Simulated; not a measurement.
Runs of the program on SbAs. Symmetry: R3m, No. 160, trigonal system. Conventional cell: a = 4.065 Å, b = 4.065 Å, c = 11.150 Å, α = 90.00°, β = 90.00°, γ = 120.00°. Around Sb (site symmetry 3m) lie 3 As at 2.73 Å. As (site symmetry 3m) is surrounded by 3 Sb at 2.73 Å. The cell is a database's computed one.

```tsv
task	level	potentials or basis	spin	cell	k mesh	cutoff (eV)	gap on the mesh (eV)	pressure (GPa)	relaxed volume (Å³/atom)	largest force (eV/Å)
relaxation of cell and atoms	RPBE	all-electron LAPW, scalar-relativistic	off	relaxed	8 × 8 × 8	-	-	0.0	28.15	-
band structure	LDA	all-electron LAPW, relativistic spinors	SOC, no magnetisation	as given	6 × 6 × 6	251	-	-3.1	-	0.05
relaxation of cell and atoms	PBEsol	all-electron LAPW, scalar-relativistic	off	relaxed	8 × 8 × 8	-	-	0.0	(a)	0.01
elastic constants	LDA	all-electron LAPW, scalar-relativistic	off	as given	6 × 6 × 6	272	none	-3.2	-	0.05
phonons	PBEsol	all-electron LAPW, scalar-relativistic	off	as given	6 × 6 × 6	272	none	-	-	0.05
relaxation of cell and atoms	LDA	all-electron LAPW, scalar-relativistic	off	relaxed	8 × 8 × 8	-	-	0.0	24.52	-
relaxation of cell and atoms	revPBE+D3(BJ)	all-electron LAPW, scalar-relativistic	off	relaxed	8 × 8 × 8	-	-	0.0	(b)	-
```

Alike in all rows: smearing fermi-dirac 0.05 eV; basis error allowed 0.001 eV/atom.

Question: Estimate the missing entries.

Answer: (a) 25.06; (b) 24.19.

Caveats: the k mesh is thin for a metal, which can move the energy by tens of meV per atom (some runs); the cell is more than 3 GPa from zero pressure, which shifts response properties (some runs); elastic constants of metals need much finer meshes, so these are rough (some runs).

A k mesh can miss the band edges, and rows without SOC leave out spin-orbit coupling on As, Sb.

A gap of «none» marks a metal or a gap under the smearing width.

Runs at the PBE level aren't shown here.

Wall time of the runs: LDA band structure with spin-orbit coupling (2 atoms), 1.9 min; PBEsol phonon run, 2.2 min; RPBE cell relaxation (2 atoms), 2.4 min; PBEsol cell relaxation (2 atoms), 2.6 min; LDA elastic-constant run (2 atoms), 3.1 min; revPBE+D3(BJ) cell relaxation (2 atoms), 3.2 min; LDA cell relaxation (2 atoms), 3.3 min. They ran on one thread of Intel Xeon at 2.7 GHz. Each time covers all that its run computed. The hosts were shared, so the times are rough. The program was a development build.
